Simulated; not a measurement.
# TiNi (P4/nmm): settings compared, part 3 of 3

Earlier steps stand in the parts before.

## Step 6: Projected density of states, PBE0, collinear spin, ferromagnetic start

The input, input.yaml:

```yaml
crystal:
  lattice:
    - [3.821946, 0.0, 0.0]
    - [0.0, 3.821946, 0.0]
    - [0.0, 0.0, 3.63625]
  atoms:
    - { symbol: Ni, position: [0.0, 0.0, 0.0], spin: 1.0 }
    - { symbol: Ni, position: [0.5, 0.5, 0.0], spin: 1.0 }
    - { symbol: Ti, position: [0.5, 0.0, 0.519199], spin: 1.0 }
    - { symbol: Ti, position: [0.0, 0.5, 0.480801], spin: 1.0 }
hamiltonian:
  xc: pbe0
  pseudopotentials: { kind: paw }
magnetization:
  spin_polarized: true
kpoints:
  mp_grid: { grid: [4, 4, 4] }
scf:
  occupations: { method: fermi_dirac, width: 0.05 }
  n_extra_bands: 10
output:
  forces: true
  stress: true
  eigenvalues: true
  dos: { projected: true, de: 0.05 }
  write_density: true
  write_potential: true
  elf: true
  volumetric_format: npy
```

Potentials or basis: built-in PAW.

The run is started by

```console
dft run input.yaml --threads 2 --pin off --max-ram 5632MiB --backend cpu --events-out ev --progress --plain --runs-dir out
```

It took 4.4 min on 2 threads of Intel Xeon Platinum 8259CL at 2.50GHz (Skylake/Cascade Lake), shared host; peak memory 1.3 GiB.

Results (log left out):

```yaml
Free_energy: -16675.1143 eV
Pressure: 0.7 GPa
Largest_force: 0.140 eV/Å
Band_gap_on_the_k_mesh: none (metal or under the smearing width)
Net_moment: 1.19 μB per cell
Absolute_moment: 2.04 μB per cell
Site_moments: Ni +0.54; Ti +0.17 μB
Density_of_states_at_the_Fermi_level: 1.84 states/eV per cell
```

Forces in eV/Å, atoms in the order of the input:
```
Ni   0.000  0.000  0.000
Ni   0.000  0.000  0.000
Ti   0.000  0.000 -0.140
Ti   0.000  0.000  0.140
```

Stress tensor (GPa, compression positive):
```
 3.66  0.00  0.00
 0.00  3.66  0.00
 0.00  0.00 -5.09
```

Levels at points of the mesh, in eV from the Fermi level:
Spin up:
```csv
k point,band 26,band 27,band 28,band 29,band 30,band 31,band 32,band 33,band 34,band 35
"(0.00, 0.00, 0.00)",-3.14,-3.04,-1.70,-0.67,1.20,2.97,2.97,3.17,3.17,3.30
"(0.00, 0.00, -0.50)",-3.14,-3.10,-3.00,-2.97,-2.22,-1.79,-1.79,2.97,3.22,3.22
"(0.00, -0.50, 0.00)",-3.73,-3.32,-3.32,0.79,0.79,1.22,1.22,2.02,2.02,2.83
"(0.00, -0.50, -0.50)",-3.84,-3.26,-3.26,-2.15,-2.15,1.13,1.13,1.80,1.80,3.11
"(-0.50, -0.50, 0.00)",-3.58,-2.96,-2.96,-0.86,-0.86,-0.37,-0.37,0.28,0.28,2.84
"(-0.50, -0.50, -0.50)",-3.36,-1.53,-1.53,0.00,0.00,0.69,0.69,1.00,1.00,3.47
```
Spin down:
```tsv
k point	band 28	band 29	band 30	band 31	band 32	band 33
(0.00, 0.00, 0.00)	1.74	1.77	2.20	2.88	2.88	3.20
(0.00, 0.00, -0.50)	-2.15	-2.00	-2.00	0.36	2.17	3.08
(0.00, -0.50, 0.00)	-1.78	1.33	1.33	2.21	2.21	2.83
(0.00, -0.50, -0.50)	-2.10	-2.08	-2.08	2.45	2.45	2.96
(-0.50, -0.50, 0.00)	-2.22	-1.00	-1.00	1.01	1.01	2.67
(-0.50, -0.50, -0.50)	-0.60	0.73	0.73	1.58	1.58	2.08
```

States per cell in windows of 0.5 eV (zero at the Fermi level; states under -8 eV left out):
| from (eV) | up | down | Ni 3d up | Ni 3d down | Ti 3d up | Ti 3d down | Ti 4s up | Ti 4s down |
| --- | --- | --- | --- | --- | --- | --- | --- | --- |
| -8.0 | 0.06 | 0.08 | 0.00 | 0.00 | 0.00 | 0.00 | 0.03 | 0.04 |
| -7.5 | 0.10 | 0.10 | 0.00 | 0.00 | 0.00 | 0.00 | 0.05 | 0.05 |
| -7.0 | 0.13 | 0.13 | 0.01 | 0.01 | 0.01 | 0.01 | 0.05 | 0.05 |
| -6.5 | 0.21 | 0.18 | 0.04 | 0.02 | 0.02 | 0.02 | 0.06 | 0.06 |
| -6.0 | 0.46 | 0.24 | 0.19 | 0.03 | 0.06 | 0.03 | 0.07 | 0.06 |
| -5.5 | 1.18 | 0.52 | 0.81 | 0.16 | 0.13 | 0.09 | 0.11 | 0.11 |
| -5.0 | 2.02 | 0.86 | 1.52 | 0.41 | 0.27 | 0.18 | 0.14 | 0.13 |
| -4.5 | 2.00 | 1.39 | 1.66 | 0.93 | 0.22 | 0.29 | 0.02 | 0.06 |
| -4.0 | 2.10 | 1.90 | 1.85 | 1.48 | 0.16 | 0.29 | 0.02 | 0.04 |
| -3.5 | 2.59 | 1.41 | 2.33 | 1.21 | 0.14 | 0.15 | 0.03 | 0.00 |
| -3.0 | 0.49 | 2.77 | 0.31 | 2.39 | 0.08 | 0.28 | 0.04 | 0.02 |
| -2.5 | 0.40 | 0.77 | 0.16 | 0.57 | 0.14 | 0.11 | 0.04 | 0.04 |
| -2.0 | 0.47 | 1.11 | 0.12 | 0.54 | 0.25 | 0.32 | 0.04 | 0.09 |
| -1.5 | 0.70 | 0.71 | 0.14 | 0.25 | 0.43 | 0.27 | 0.06 | 0.06 |
| -1.0 | 0.93 | 0.60 | 0.15 | 0.17 | 0.62 | 0.28 | 0.07 | 0.05 |
| -0.5 | 0.50 | 0.48 | 0.06 | 0.12 | 0.37 | 0.26 | 0.02 | 0.03 |
| 0.0 | 0.60 | 0.33 | 0.06 | 0.08 | 0.46 | 0.20 | 0.02 | 0.01 |
| 0.5 | 0.75 | 0.24 | 0.08 | 0.05 | 0.57 | 0.16 | 0.01 | 0.01 |
| 1.0 | 0.45 | 0.25 | 0.05 | 0.05 | 0.29 | 0.19 | 0.01 | 0.00 |
| 1.5 | 0.57 | 0.88 | 0.06 | 0.15 | 0.43 | 0.70 | 0.01 | 0.01 |
| 2.0 | 0.63 | 1.06 | 0.06 | 0.46 | 0.52 | 0.56 | 0.01 | 0.00 |
| 2.5 | 0.45 | 1.30 | 0.03 | 0.38 | 0.37 | 0.83 | 0.01 | 0.01 |
| 3.0 | 1.02 | 0.87 | 0.05 | 0.09 | 0.86 | 0.73 | 0.03 | 0.02 |
| 3.5 | 1.60 | 1.69 | 0.08 | 0.15 | 1.41 | 1.40 | 0.05 | 0.05 |
| 4.0 | 1.05 | 1.30 | 0.04 | 0.09 | 0.91 | 1.08 | 0.04 | 0.04 |
| 4.5 | 0.47 | 0.59 | 0.02 | 0.04 | 0.31 | 0.42 | 0.05 | 0.04 |
| 5.0 | 0.17 | 0.24 | 0.01 | 0.02 | 0.10 | 0.14 | 0.01 | 0.02 |
| 5.5 | 0.25 | 0.25 | 0.01 | 0.01 | 0.11 | 0.13 | 0.03 | 0.02 |
| 6.0 | 0.45 | 0.35 | 0.01 | 0.01 | 0.17 | 0.14 | 0.06 | 0.03 |
| 6.5 | 0.47 | 0.39 | 0.01 | 0.01 | 0.15 | 0.15 | 0.07 | 0.04 |
| 7.0 | 0.31 | 0.43 | 0.00 | 0.01 | 0.08 | 0.15 | 0.04 | 0.06 |
| 7.5 | 0.23 | 0.30 | 0.00 | 0.01 | 0.04 | 0.08 | 0.02 | 0.03 |

Caveat: the k mesh is coarse (spacing up to 0.43 Å⁻¹), so the values aren't converged, least of all with exact exchange; the magnetic or orbital state may not be the lowest; the PAW data sets come from PBE, with cores solved anew for the run's functional, which leaves a small shift of forces and pressure; the density of states is complete only up to the lowest level of the last band computed; the thresholds are loose for stress.

## Step 7: Projected density of states, r2SCAN0, collinear spin, ferromagnetic start

input.yaml: that of step 6 with these lines changed.

```diff
@@ -11,3 +11,3 @@
 hamiltonian:
-  xc: pbe0
+  xc: r2scan0
   pseudopotentials: { kind: paw }
```

The run is started by

```console
dft run input.yaml --threads 2 --pin off --max-ram 5632MiB --backend cpu --events-out ev --progress --plain --runs-dir out
```

Wall time 4.2 min (2 threads of Intel Xeon Platinum 8259CL at 2.50GHz (Skylake/Cascade Lake), shared host); peak memory 1.5 GiB.

The run converged. Its results:

| Property | Result |
| --- | --- |
| Free energy | -16691.3269 eV |
| Pressure | 0.4 GPa |
| Largest force | 0.226 eV/Å |
| Band gap on the k mesh | none (metal or under the smearing width) |
| Net moment | 1.40 μB per cell |
| Absolute moment | 2.52 μB per cell |
| Site moments | Ni +0.68; Ti +0.18 μB |
| Density of states at the Fermi level | 1.99 states/eV per cell |

Forces in eV/Å, atoms in the order of the input:
```
Ni   0.000  0.000  0.000
Ni   0.000  0.000  0.000
Ti   0.000  0.000 -0.226
Ti   0.000  0.000  0.226
```

Stress tensor (GPa, compression positive):
```
 4.82  0.00  0.00
 0.00  4.82  0.00
 0.00  0.00 -8.40
```

Levels at points of the mesh, in eV from the Fermi level:
Spin up:
```
              k point  band 28  band 29  band 30  band 31  band 32  band 33
   (0.00, 0.00, 0.00)    -1.95    -0.90     1.02     3.02     3.02     3.24
  (0.00, 0.00, -0.50)    -3.42    -3.23    -2.39    -1.73    -1.73     3.07
  (0.00, -0.50, 0.00)    -3.66     0.59     0.59     1.27     1.27     2.03
 (0.00, -0.50, -0.50)    -3.67    -2.27    -2.27     1.04     1.04     1.79
 (-0.50, -0.50, 0.00)    -3.37    -0.70    -0.70    -0.67    -0.67    -0.61
(-0.50, -0.50, -0.50)    -1.91    -0.54    -0.54     0.57     0.57     0.94
```
Spin down:
| k point | band 28 | band 29 | band 30 | band 31 | band 32 | band 33 |
| --- | --- | --- | --- | --- | --- | --- |
| (0.00, 0.00, 0.00) | 2.06 | 2.20 | 2.65 | 2.65 | 3.11 | 3.28 |
| (0.00, 0.00, -0.50) | -2.19 | -2.10 | -1.53 | 0.48 | 3.10 | 3.23 |
| (0.00, -0.50, 0.00) | -1.44 | 1.41 | 1.41 | 2.41 | 2.41 | 3.22 |
| (0.00, -0.50, -0.50) | -2.09 | -1.88 | -1.88 | 2.84 | 2.84 | 3.21 |
| (-0.50, -0.50, 0.00) | -2.28 | -1.10 | -1.10 | 1.23 | 1.23 | 2.96 |
| (-0.50, -0.50, -0.50) | -0.91 | 0.52 | 0.52 | 1.80 | 1.80 | 2.81 |

States per cell in windows of 0.5 eV (zero at the Fermi level; states under -8 eV left out):
```
from (eV)    up  down  Ni 3d up  Ni 3d down  Ti 3d up  Ti 3d down  Ti 4s up  Ti 4s down
     -8.0  0.08  0.10      0.00        0.00      0.00        0.00      0.04        0.04
     -7.5  0.12  0.13      0.01        0.01      0.00        0.01      0.05        0.05
     -7.0  0.19  0.17      0.04        0.01      0.01        0.01      0.06        0.05
     -6.5  0.45  0.21      0.22        0.02      0.04        0.03      0.07        0.06
     -6.0  1.14  0.38      0.80        0.10      0.10        0.06      0.10        0.09
     -5.5  1.96  0.79      1.50        0.34      0.22        0.15      0.16        0.14
     -5.0  1.90  0.66      1.58        0.38      0.20        0.16      0.02        0.05
     -4.5  2.06  1.78      1.87        1.25      0.12        0.34      0.01        0.08
     -4.0  2.61  1.60      2.35        1.32      0.14        0.20      0.03        0.01
     -3.5  0.69  1.75      0.49        1.51      0.08        0.17      0.04        0.01
     -3.0  0.35  1.87      0.16        1.58      0.10        0.21      0.04        0.02
     -2.5  0.37  0.89      0.10        0.54      0.18        0.22      0.03        0.06
     -2.0  0.50  1.06      0.10        0.45      0.30        0.34      0.04        0.10
     -1.5  0.88  0.69      0.14        0.27      0.57        0.24      0.08        0.05
     -1.0  0.70  0.57      0.08        0.18      0.49        0.25      0.05        0.03
     -0.5  0.53  0.49      0.05        0.13      0.40        0.25      0.02        0.02
      0.0  0.68  0.33      0.06        0.08      0.51        0.19      0.02        0.01
      0.5  0.60  0.23      0.05        0.05      0.46        0.15      0.01        0.01
      1.0  0.47  0.18      0.04        0.03      0.31        0.13      0.01        0.00
      1.5  0.53  0.60      0.04        0.09      0.41        0.49      0.01        0.00
      2.0  0.58  0.74      0.04        0.15      0.48        0.55      0.01        0.00
      2.5  0.40  1.09      0.02        0.43      0.34        0.63      0.01        0.01
      3.0  0.87  1.44      0.04        0.46      0.73        0.91      0.03        0.02
      3.5  1.52  1.65      0.06        0.18      1.35        1.35      0.05        0.04
      4.0  1.14  1.46      0.04        0.14      1.01        1.18      0.03        0.04
      4.5  0.60  0.72      0.02        0.06      0.43        0.52      0.05        0.03
      5.0  0.17  0.29      0.00        0.02      0.10        0.18      0.01        0.02
      5.5  0.22  0.24      0.01        0.01      0.10        0.13      0.02        0.02
      6.0  0.46  0.34      0.01        0.01      0.17        0.15      0.06        0.03
      6.5  0.47  0.35      0.01        0.01      0.15        0.14      0.07        0.03
      7.0  0.31  0.43      0.00        0.01      0.08        0.17      0.04        0.05
      7.5  0.24  0.35      0.00        0.01      0.05        0.11      0.03        0.04
```

Caveat: the k mesh is coarse (spacing up to 0.43 Å⁻¹), so the values aren't converged, least of all with exact exchange; the magnetic or orbital state may not be the lowest; the PAW data sets come from PBE, with cores solved anew for the run's functional, which leaves a small shift of forces and pressure; the density of states is complete only up to the lowest level of the last band computed; the thresholds are loose for stress.

## Step 8: Overview

| level | cutoff (eV) | gap on the mesh (eV) | pressure (GPa) | moment (μB) | largest force (eV/Å) |
| --- | --- | --- | --- | --- | --- |
| LDA | 420 | none | -10.4 | 0.00 | 0.06 |
| PBEsol | 420 | none | -4.6 | 0.63 | 0.01 |
| r2SCAN | 500 | none | -1.2 | 1.19 | 0.11 |
| HSE06 | 420 | none | 1.2 | 1.28 | 0.14 |
| PBE0 | 420 | none | 0.7 | 1.19 | 0.14 |
| r2SCAN0 | 500 | none | 0.4 | 1.40 | 0.23 |

Alike in all rows: task projected density of states; potentials or basis built-in PAW; spin collinear, ferromagnetic start; cell as given; k mesh 4 × 4 × 4; smearing fermi-dirac 0.05 eV; the mesh is coarse, so values aren't converged.

Caveats: all runs use coarse meshes; the PAW data sets come from PBE, with cores solved anew for the run's functional, which leaves a small shift of forces and pressure; the density of states is complete only up to the lowest level of the last band computed; the magnetic or orbital state may not be the lowest (some runs); the thresholds are loose for stress (some runs); the starting moments weren't kept (some runs).

Total energies depend on the potentials used, so only differences within one code and one set of settings carry meaning.
